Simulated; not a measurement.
**YbH₂: field gradients at two levels of theory**

Cell: a COD entry whose atoms were relaxed with PBE, the cell held.

```yaml
crystal:
  lattice:
    - [5.87100, 0.00000, 0.00000]
    - [0.00000, 3.56100, 0.00000]
    - [0.00000, 0.00000, 6.76300]
  atoms:
    - { symbol: Yb, position: [0.25834, 0.25000, 0.11125] }
    - { symbol: Yb, position: [0.24166, 0.75000, 0.61125] }
    - { symbol: Yb, position: [0.75834, 0.25000, 0.38875] }
    - { symbol: Yb, position: [0.74166, 0.75000, 0.88875] }
    - { symbol: H, position: [0.02936, 0.25000, 0.82184] }
    - { symbol: H, position: [0.47064, 0.75000, 0.32184] }
    - { symbol: H, position: [0.52936, 0.25000, 0.67816] }
    - { symbol: H, position: [0.97064, 0.75000, 0.17816] }
    - { symbol: H, position: [0.14188, 0.25000, 0.42906] }
    - { symbol: H, position: [0.35812, 0.75000, 0.92906] }
    - { symbol: H, position: [0.64188, 0.25000, 0.07094] }
    - { symbol: H, position: [0.85812, 0.75000, 0.57094] }
```

Atom numbers follow the list; atoms alike are taken as one site, whose name carries the number of the first.

First run. Computed with an electronic-structure code: DFT, PBE, plane waves and PAW, scalar-relativistic, 420 eV cutoff, Γ-centred 6×9×5 k-points, Fermi–Dirac smearing 0.05 eV.

```json
{"site": "Yb", "atom": "1", "V_zz (10²¹ V/m²)": "-5.94", "η": "0.72"}
{"site": "H5", "atom": "5", "V_zz (10²¹ V/m²)": "-0.042", "η": "0.59"}
{"site": "H9", "atom": "9", "V_zz (10²¹ V/m²)": "0.10", "η": "0.83"}
```

Second run. The same atoms and settings, except that the functional is r2SCAN and the cutoff is 500 eV.

**Question.** Given the first result, estimate the second.

**Answer.** 

| site | atom | V_zz | η | change of V_zz |
| --- | --- | --- | --- | --- |
| Yb | 1 | -6.14 | 0.80 | -0.20 |
| H5 | 5 | -0.043 | 0.54 | 0.00 |
| H9 | 9 | 0.10 | 0.86 | 0.00 |

The largest change of V_zz is on Yb, from -5.94 to -6.14. In per cent, |V_zz| changes by +3 on Yb (all sites that start above 0.5).

Without spin–orbit coupling the gradients at and beside Yb can be off by some per cent, at some sites by more.
For the first run: With a gap of 0.4 eV under a smearing of 0.05 eV the band edges are partly filled, so small gradients can hang on the smearing and the k-mesh.
For the second run: With a gap of 0.4 eV on this mesh, small gradients can still move by 0.1 × 10²¹ V/m² or more as the k-mesh gets denser.

Of two timed runs behind this (inputs of 12 atoms), the shorter took 2.7 min of wall time and the longer 4.9 min, on one thread of Arm Neoverse V1. Launch command: `dft run input.yaml --threads 1 --pin off --max-ram 2560MiB --backend cpu --events-out ev --progress --plain --runs-dir out`. The hosts were shared, and the program was a development build.
